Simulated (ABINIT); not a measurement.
Set up this calculation in ABINIT 10.8.3 (patched build), as the native input.

- Task: equation of state
- Functional: PBE
- Potentials or basis: PseudoDojo NC SR PBE v0.5 standard
- Cutoff: 490 eV
- k mesh: 8 × 8 × 8
- Occupations: fermi-dirac, width 0.05 eV
- Spin: no spin polarisation

The system is Si.

```
Si
1.0
     0.00000    2.72185    2.72185
     2.72185    0.00000    2.72185
     2.72185    2.72185    0.00000
Si
2
Direct
  0.50000 0.50000 0.50000
  0.75000 0.75000 0.75000
```

These files were run (other wordings do the same):

run.abi

```
ndtset 7
getwfk -1
scalecart1 3*0.9795861087
scalecart2 3*0.9864848297
scalecart3 3*0.9932883884
scalecart4 3*1.0000000000
scalecart5 3*1.0066227096
scalecart6 3*1.0131594038
scalecart7 3*1.0196128224

pp_dirpath "./"
pseudos "Si.upf"

acell 3.8492788627 3.8492788627 3.8492788627 Angstrom
rprim
     0.0000000000     0.7071067812     0.7071067812
     0.7071067812     0.0000000000     0.7071067812
     0.7071067812     0.7071067812     0.0000000000
ntypat 1
znucl 14
natom 2
typat 1 1
xred
     0.5000000000     0.5000000000     0.5000000000
     0.7500000000     0.7500000000     0.7500000000

ecut 18.0

kptopt 1
ngkpt 8 8 8
nshiftk 1
shiftk 0.0 0.0 0.0

ixc 11

nband 8
occopt 3
tsmear 0.05 eV

nstep 100
tolvrs 1.0e-10

iomode 3
prtwf 1
prtden 0
prteig 0
prtebands 0
enunit 1
```

Potentials or basis: PseudoDojo NC SR PBE v0.5 standard.

Command:

```bash
$ abinit run.abi > log 2>&1
```

Results of the run:

| Quantity | Value |
| --- | --- |
| Equilibrium volume | 20.45 Å³/atom |
| Bulk modulus | 88 GPa |
| Pressure derivative of the bulk modulus | 4.2 |

Caveat: pressures at fixed basis lie under the slope of the energies.

It took 22 s on 1 thread of Intel(R) Xeon(R) 6975P-C (Granite Rapids) (shared host), peak memory 0.11 GiB.
